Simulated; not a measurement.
# NbN: single points about a listed cell, part 2 of 2

A set of self-consistent runs on NbN under random distortions, swapped elements, distortions that keep the symmetry, to map its energy surface near the listed cell.

DFT PBE, scalar-relativistic, plane waves, PAW.

### 6 Changed: xc_grid 1, xc revpbe, dr2_threshold 1.0e-11

input.yaml

```yaml
crystal:
  lattice:
    - [2.8555752156, 0.0, 0.0]
    - [-1.4277876078, 2.4730006792, 0.0]
    - [0.0, 0.0, 2.9648311116]
  atoms:
    - { symbol: Ta, position: [0.0, 0.0, 0.5] }
    - { symbol: "N", position: [0.6666666667, 0.3333333333, 0.0] }
basis:
  ecutwfc: 420
  xc_grid: 1
kpoints:
  mp_grid: { grid: [18, 18, 14] }
hamiltonian:
  xc: revpbe
scf:
  occupations: { method: gaussian, width: 0.1 }
  convergence: { dr2_threshold: 1.0e-11 }
output:
  forces: true
  eigenvalues: true
  stress: true
```

Run with:

```bash
$ dft run input.yaml --threads 1 --pin off --max-ram 1331MiB --backend cpu --events-out ev --progress --plain --runs-dir out
```

What it wrote:

```text
Warning: RAYON_NUM_THREADS=1 ignored (pool sized by the plan → 1); use --threads N
Engine: dft, x86_64-unknown-linux-gnu
Pseudopotentials: kind: paw
Pseudopotential: Ta, paw, valence charge 13, recommended cutoff 420 eV (normal), Ta.paw
Pseudopotential: N, paw, valence charge 5, recommended cutoff 420 eV (normal), N.paw
Functional definition: revPBE
  parameter kappa = 1.245
  parameter beta = 0.06672455060314922
  exchange = pbe_x(kappa = kappa, mu = beta*pi^2/3)
  correlation = pbe_c(beta = beta)
Crystal: 2 atoms, lattice volume = 20.937 Å³
Basis set: ecut = 420 eV, 405 PW (Γ)
Bands: 13, of which v1, the nominal top of the filled ones, is band 9 counted from 1 (8 counted from 0)
Symmetry: 12 space group operations
Space group: P-6m2 (ITA 187), of the structure as read, at distance tolerance 2.8e-5 Å
k-points: 296 of 4536 (time reversal used)
Non-local potential: Ta, projectors of the file, l = 0: 3, l = 1: 2, l = 2: 2, l = 3: 1
Non-local potential: N, projectors of the file, l = 0: 2, l = 1: 2, l = 2: 1
PAW form: soft (Blöchl's): semilocal exchange-correlation on the pseudo side does not see the compensation charge
PAW frozen core: Ta, regenerated for the run's functional, and the local potential with it (the file was generated under x = pbe(κ = 0.804, μ = 0.2195149727645171), c = pbe(β = 0.06672455060314922))
PAW frozen core: N, regenerated for the run's functional, and the local potential with it (the file was generated under x = pbe(κ = 0.804, μ = 0.2195149727645171), c = pbe(β = 0.06672455060314922))
PAW one-centre angular grid: Ta, 590 points (default); XC on 64 Gauss nodes
PAW one-centre angular grid: N, 110 points (default); XC on 64 Gauss nodes
Initial density: superposition of atomic densities (neutral atoms: chi_scale 0, normalization atom), corrected by the library's trained network
Initial wavefunctions: pseudopotential atomic-orbital guess
Functional: x = revpbe(κ = 1.245, μ = 0.2195149727645171), c = pbe(β = 0.06672455060314922)
SCF iter   1: F=—  HF=-10328.321331 eV  |F-HF|=—  |Δ(HF+E_count)|=         —  Δρ=9.30e-3  dr2=8.36e-3  ethr=1.77e-3  ⟨swp⟩=5.7  Hψ=19412  notcnv=0
preconditioner: auto → none  [metal: Δε(μ)=0.046 eV  Ē_g=11.225 eV  σ=0.100 eV  W_gap=0.25  n_scr=8 (ndim 8)  ℏωp=25.7 eV  f_vac=0.000  D(μ)=0.06/eV (n_scr^D=0)  sad-step TF]
SCF iter   2: F=—  HF=-10328.322793 eV  |F-HF|=—  |Δ(HF+E_count)|=   1.46e-3  Δρ=5.58e-3  dr2=3.50e-3  ethr=4.65e-5  ⟨swp⟩=1.9  Hψ=6939  notcnv=0
SCF iter   3: F=—  HF=-10328.323151 eV  |F-HF|=—  |Δ(HF+E_count)|=   3.58e-4  Δρ=7.13e-4  dr2=4.95e-5  ethr=1.95e-5  ⟨swp⟩=2.5  Hψ=6009  notcnv=0
SCF iter   4: F=—  HF=-10328.323136 eV  |F-HF|=—  |Δ(HF+E_count)|=   1.58e-5  Δρ=1.56e-4  dr2=1.43e-6  ethr=2.75e-7  ⟨swp⟩=2.0  Hψ=6267  notcnv=0
SCF iter   5: F=—  HF=-10328.323136 eV  |F-HF|=—  |Δ(HF+E_count)|=   4.05e-7  Δρ=1.96e-5  dr2=5.65e-8  ethr=7.97e-9  ⟨swp⟩=2.2  Hψ=6453  notcnv=0
SCF iter   6: F=—  HF=-10328.323136 eV  |F-HF|=—  |Δ(HF+E_count)|=  4.22e-10  Δρ=3.12e-6  dr2=1.02e-9  ethr=3.14e-10  ⟨swp⟩=2.1  Hψ=6130  notcnv=0
SCF iter   7: F=—  HF=-10328.323136 eV  |F-HF|=—  |Δ(HF+E_count)|=  3.09e-10  Δρ=4.50e-7  dr2=1.94e-11  ethr=5.65e-12  ⟨swp⟩=2.0  Hψ=6483  notcnv=0
SCF iter   8: F=-10328.323136 eV  HF=-10328.323136 eV  |F-HF|=1.82e-12  |Δ(HF+E_count)|=  1.27e-11  Δρ=4.82e-8  dr2=3.69e-13  ethr=1.00e-12  ⟨swp⟩=5.9  Hψ=15293  notcnv=0
SCF 1 converged in 8 iterations: F = -10328.323136 eV  dr2 = 3.69e-13
SCF converged after 8 iterations
Free energy (F): -10328.323136 eV
Harris-Foulkes:  -10328.323136 eV  (|F-HF|=1.82e-12)
Internal energy: -10328.322858 eV  (E = F + TS)
E sigma→0 (E₀):  -10328.322997 eV
Entropy (-TS):   -0.000278 eV (-0.139 meV/atom)
Fermi energy:    20.906379 eV
--- Per-component energies (eV) ---
  E_band       = -39.668373
  E_kinetic    = 501.895248
  E_local      = -578.484139  (includes V_loc(G=0)·N_el)
  E_nonlocal   = 59.072157
  E_hartree    = 196.683465
  E_xc         = -281.075288
  E_vxc        = -283.436413  (∫ρ·V_xc dr)
  E_paw        = -8534.167470  (= ΣΔE_a)
  E_vpaw       = -132.082345  (= ΣTr[D̂ρ^β])
  E_aug_tail   = 0.000191  (compensation charges beyond the density's cutoff)
  E_ewald      = -1692.213901
  E_core_change = -0.033121  (= ΣΔE_core)
  E_smearing   = -0.000278  (= −TS)
  E_closure    = -0.000000  (closes the sum)
  Σ components = -10328.323136   (vs F -10328.323136, Δ=0.00e0)
--- Forces (eV/Å), atoms counted from 1 ---
  atom   1  Ta     0.00000000    -0.00000000     0.00000000
  atom   2  N      0.00000000    -0.00000000     0.00000000
  max |Σ_I F_I| component: 2.22e-16 eV/Å
--- Stress (GPa, compression-positive) ---
       29.956586       0.000000      -0.000000
       -0.000000      29.956586       0.000000
       -0.000000       0.000000      -4.995175
  P = ⅓ Tr σ = 18.3060 GPa (183.060 kbar)
--- Band table (eV; the first three rows and the last of 296) ---
  k-point 0: bands = ["-47.4756", "-13.9300", "-13.4400", "-13.4400", "3.0059", "16.4206", "16.7304", "16.7304", "17.6712", "23.8824", "24.3443", "24.3443", "25.0773"]
  k-point 1: bands = ["-47.4738", "-13.9709", "-13.4371", "-13.4371", "3.1095", "15.9697", "16.7708", "16.7708", "18.0635", "23.7875", "23.7875", "24.0516", "25.4741"]
  k-point 2: bands = ["-47.4687", "-14.0841", "-13.4289", "-13.4289", "3.4068", "15.1079", "16.8860", "16.8860", "18.8007", "22.9614", "22.9614", "24.5132", "25.8196"]
  k-point 295: bands = ["-47.3189", "-14.3297", "-14.2788", "-14.2011", "5.1245", "12.6860", "14.4700", "16.9616", "20.4423", "25.8288", "26.1196", "27.5861", "28.5944"]
```

Run time: 16 s. Hardware: 1 thread of an x86-64 CPU, shared host; peak memory 0.4 GiB.

```
    run     ending   energy change  pressure (GPa)  gap (eV)  force (eV/Å)  cycles  time
 step 5  converged               -            14.7      0.00          0.00       6  14 s
variant  converged  not comparable            18.3      0.00          0.00       8  16 s
```

After a change of functional the difference of the totals has no physical meaning; the pressure goes from 14.7 to 18.3 GPa. The numerical grids changed too.

### 7 A random distortion, cell strained

The change: strain xx, yy, zz, yz, xz, xy = -0.2, -0.1, -0.8, -0.5, -0.1, +0.2 %; atoms moved by 0.15 Å root mean square, at most 0.15 Å.

input.yaml

```yaml
crystal:
  lattice:
    - [2.9343531743, 0.0046157968, -0.0026165982]
    - [-1.4631791898, 2.5402913953, -0.0114222656]
    - [-0.0024831, -0.01395, 2.7665919]
  atoms:
    - { symbol: Nb, position: [-0.0582049168, -0.0325594356, 0.5074767025] }
    - { symbol: "N", position: [0.7248715835, 0.3658927689, -0.0074767025] }
basis:
  ecutwfc: 420
kpoints:
  mp_grid: { grid: [14, 14, 14] }
hamiltonian:
  xc: pbe
scf:
  occupations: { method: gaussian, width: 0.1 }
output:
  forces: true
  stress: true
  eigenvalues: true
  populations: true
```

Run with:

```bash
$ dft run input.yaml --threads 1 --pin off --max-ram 1331MiB --backend cpu --events-out ev --progress --plain --runs-dir out
```

What it wrote:

```text
Warning: RAYON_NUM_THREADS=1 ignored (pool sized by the plan → 1); use --threads N
[... 9 set-up lines as earlier in the session ...]
Crystal: 2 atoms, lattice volume = 20.641 Å³
Basis set: ecut = 420 eV, 405 PW (Γ), exchange–correlation on 40×40×40 points (8 copies of the dense FFT grid, shifted against one another)
Bands: 13, of which v1, the nominal top of the filled ones, is band 9 counted from 1 (8 counted from 0)
[... 1 set-up line as earlier in the session ...]
Space group: P1 (ITA 1), of the structure as read, at distance tolerance 2.7e-5 Å
k-points: 1376 of 2744 (time reversal used)
[... 8 set-up lines as earlier in the session ...]
SCF iter   1: F=—  HF=-4937.890545 eV  |F-HF|=—  |Δ(HF+E_count)|=         —  Δρ=9.17e-3  dr2=7.04e-3  ethr=1.77e-3  ⟨swp⟩=5.1  Hψ=89169  notcnv=0
preconditioner: auto → none  [metal: Δε(μ)=0.004 eV  Ē_g=10.510 eV  σ=0.100 eV  W_gap=0.02  n_scr=8 (ndim 8)  ℏωp=25.8 eV  f_vac=0.000  D(μ)=0.33/eV (n_scr^D=0)  sad-step TF]
SCF iter   2: F=—  HF=-4937.891305 eV  |F-HF|=—  |Δ(HF+E_count)|=   7.60e-4  Δρ=5.43e-3  dr2=2.71e-3  ethr=3.91e-5  ⟨swp⟩=1.9  Hψ=33091  notcnv=0
SCF iter   3: F=—  HF=-4937.891604 eV  |F-HF|=—  |Δ(HF+E_count)|=   2.98e-4  Δρ=4.59e-4  dr2=2.94e-5  ethr=1.51e-5  ⟨swp⟩=2.1  Hψ=28162  notcnv=0
SCF iter   4: F=—  HF=-4937.891607 eV  |F-HF|=—  |Δ(HF+E_count)|=   3.03e-6  Δρ=1.18e-4  dr2=1.31e-6  ethr=1.63e-7  ⟨swp⟩=2.0  Hψ=28475  notcnv=0
SCF iter   5: F=—  HF=-4937.891607 eV  |F-HF|=—  |Δ(HF+E_count)|=   1.87e-7  Δρ=4.41e-5  dr2=1.74e-7  ethr=7.29e-9  ⟨swp⟩=2.6  Hψ=27945  notcnv=0
SCF iter   6: F=-4937.891607 eV  HF=-4937.891607 eV  |F-HF|=4.00e-9  |Δ(HF+E_count)|=   2.87e-8  Δρ=1.33e-5  dr2=1.78e-8  ethr=5.56e-10  ⟨swp⟩=4.3  Hψ=59447  notcnv=0
SCF 1 converged in 6 iterations: F = -4937.891607 eV  dr2 = 1.78e-8
SCF converged after 6 iterations
Free energy (F): -4937.891607 eV
Harris-Foulkes:  -4937.891607 eV  (|F-HF|=4.00e-9)
Internal energy: -4937.889959 eV  (E = F + TS)
E sigma→0 (E₀):  -4937.890783 eV
Entropy (-TS):   -0.001648 eV (-0.824 meV/atom)
Fermi energy:    20.486214 eV
--- Per-component energies (eV) ---
  E_band       = -1.976626
  E_kinetic    = 534.140539
  E_local      = -732.033395  (includes V_loc(G=0)·N_el)
  E_nonlocal   = 164.109307
  E_hartree    = 226.011962
  E_xc         = -238.860680
  E_vxc        = -293.758013  (∫ρ·V_xc dr)
  E_paw        = -3200.527129  (= ΣΔE_a)
  E_vpaw       = -126.457671  (= ΣTr[D̂ρ^β])
  E_aug_tail   = 0.000109  (compensation charges beyond the density's cutoff)
  E_ewald      = -1690.730671
  E_smearing   = -0.001648  (= −TS)
  E_closure    = -0.000000  (closes the sum)
  Σ components = -4937.891607   (vs F -4937.891607, Δ=0.00e0)
--- Forces (eV/Å), atoms counted from 1 ---
  atom   1  Nb     2.68366149     1.96125192    -0.69187005
  atom   2  N     -2.68366939    -1.96124863     0.69186501
  max |Σ_I F_I| component: 7.90e-6 eV/Å
--- Stress (GPa, compression-positive) ---
       16.418412     -10.031036      -3.339248
      -10.031036      28.971836       0.868826
       -3.339256       0.868823      53.943244
  P = ⅓ Tr σ = 33.1112 GPa (331.112 kbar)
--- Band table (eV; the first three rows and the last of 1376) ---
  k-point 0: bands = ["-35.2160", "-10.8299", "-10.7626", "-10.7077", "3.1817", "15.1896", "15.9997", "16.3121", "17.9155", "22.0463", "22.4029", "23.4151", "24.0669"]
  k-point 1: bands = ["-35.2074", "-10.9172", "-10.7538", "-10.7009", "3.2993", "15.2428", "15.9502", "16.1602", "18.0764", "21.6179", "22.1504", "23.8154", "24.1958"]
  k-point 2: bands = ["-35.1831", "-11.1552", "-10.7283", "-10.6829", "3.6301", "15.2028", "15.7906", "15.9045", "18.6070", "20.7953", "22.1246", "23.2270", "25.2174"]
  k-point 1375: bands = ["-34.8683", "-11.9910", "-11.7481", "-10.8396", "4.1708", "13.9193", "14.9061", "15.2096", "19.7634", "23.0060", "24.6089", "25.7153", "27.1610"]
--- Löwdin populations: 2 sites ---
  site symbol       q [e]
     0     Nb     12.3739
     1      N      5.5570
  spilling = 0.003840 (of n_electrons = 18.000000)
```

Run time: 84 s. Hardware: 1 thread of an x86-64 CPU, shared host; peak memory 0.72 GiB.

Site by site:

```
atom  Löwdin electrons
 Nb1             12.37
  N2              5.56
```

Sizes of the forces (eV/Å): Nb1 3.40, N2 3.40.

### 8 All points side by side

This closing draws on all 2 parts.

| step | case | energy (meV/atom) | pressure (GPa) | largest force (eV/Å) | gap on the mesh (eV) |
| --- | --- | --- | --- | --- | --- |
| 2 | a change within the space group | +0.0 | 38.7 | 0.00 | 0.00 |
| 3 | a random distortion, cell strained | +141.4* | -8.9 | 2.41 | 0.00 |
| 5 | one element swapped, cell strained: Nb → Ta | n/a | 14.7 | 0.00 | 0.00 |
| 7 | a random distortion, cell strained | +219.5* | 33.1 | 3.40 | 0.00 |

Energies are counted from step 2, with the smearing taken to zero; a star marks another k mesh, which can shift energies by itself, so starred rows don't rank against the others. Other atoms or functionals have another zero of energy (n/a). A gap of 0.00 means none on the mesh at this level.

**Reading.** Among the distorted cells of the listed formula and level the largest force, 3.40 eV/Å, comes in step 7, shared by 2 atoms. The distorted cells of the listed formula and level show no gap on the mesh. Spin-orbit coupling is left out for Ta.
